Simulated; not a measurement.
All numbers below come from an electronic-structure code, DFT PBE, scalar-relativistic, plane waves, PAW. Settings: cutoff 420 eV, Γ-centred meshes spaced at most about 0.3 Å⁻¹ (2π included), Gaussian smearing. No spin polarisation.

These are static total energies at zero pressure.

Two forms of RbAlH₄ were relaxed alike.

1.

```xyz
24
Lattice="9.4621 0.0000 0.0000 0.0000 5.9117 0.0000 0.0000 0.0000 7.6639" Properties=species:S:1:pos:R:3 pbc="T T T"
Rb    1.7147    1.4779    5.0551
Rb    7.7474    4.4338    2.6088
Rb    3.0164    4.4338    1.2232
Rb    6.4457    1.4779    6.4407
Al    0.5889    1.4779    1.4154
Al    8.8732    4.4338    6.2485
Al    4.1422    4.4338    5.2473
Al    5.3199    1.4779    2.4166
H     0.7586    0.1546    2.3717
H     8.7035    5.7571    5.2922
H     3.9724    5.7571    6.2036
H     8.7035    3.1104    5.2922
H     5.4896    0.1546    1.4602
H     0.7586    2.8013    2.3717
H     5.4896    2.8013    1.4602
H     3.9724    3.1104    6.2036
H     1.7854    1.4779    0.3048
H     7.6766    4.4338    7.3590
H     2.9456    4.4338    4.1368
H     6.5165    1.4779    3.5271
H     3.8305    1.4779    3.0824
H     5.6315    4.4338    4.5815
H     0.9005    4.4338    6.9143
H     8.5616    1.4779    0.7495
```

2.

```xyz
6
Lattice="5.2824 0.0000 0.0000 0.0000 5.2824 0.0000 0.0000 0.0000 5.3177" Properties=species:S:1:pos:R:3 pbc="T T T"
Rb    0.0000    0.0000    0.0000
Al    2.6412    2.6412    2.6589
H     0.0000    0.0000    3.0247
H     2.6412    0.0000    0.0000
H     0.0000    2.6412    0.0000
H     0.0000    0.0000    2.2930
```

Question: Which is lower in energy, and by how much?

Answer: Cell 1 is lower, by 0.92 eV/atom. Cell 1 has space group Pnma (No. 62), 17.9 Å³/atom and a gap of 5.17 eV on its mesh; cell 2 has space group P4/mmm (No. 123), 24.7 Å³/atom and a gap of 0.28 eV. Counting H atoms around Al and Rb (those within 1.25 times the shortest such distance or 1.15 times the sum of covalent radii; a plus sign parts nearer from farther groups; the shortest distance is added where it is long for a bond), cell 1 has Rb 12, Al 4 and cell 2 has Rb 2+4, Al 16 from 3.7 Å. Cell 2 holds H–H pairs as short as in free H₂ molecules (shortest 0.73 Å); in cell 1 the shortest H–H distance is 2.65 Å. The denser one is the lower, and pressure would at first widen the difference. In cell 1, Rb is surrounded by 8 H at 2.89–3.14 Å, 2 H at 3.33 Å and 2 H at 3.59 Å; Al is surrounded by 4 H at 1.63–1.64 Å; H on a site of symmetry 1 has 1 Al at 1.64 Å, 3 H at 2.65–2.67 Å and 3 Rb at 2.97–3.14 Å; 2 more sites not described. In cell 2, around Rb lie 2 H at 2.29 Å, 4 H at 2.64 Å and 2 H at 3.02 Å; Al has 16 H at 3.75 Å (long contacts); around H on a site of symmetry 4mm lie 1 H at 0.73 Å, 1 Rb at 2.29 Å, 1 Rb at 3.02 Å, 4 H at 3.50 Å and 4 Al at 3.75 Å; 1 more site not described. Origin: cell 1, reached from a Materials Project cell; cell 2, invented.

Kohn–Sham gaps at this level usually fall short of measured ones. With hydrogen, zero-point motion can shift such differences by 10 meV/atom or more. Cells relaxed within their symmetry can be saddle points.
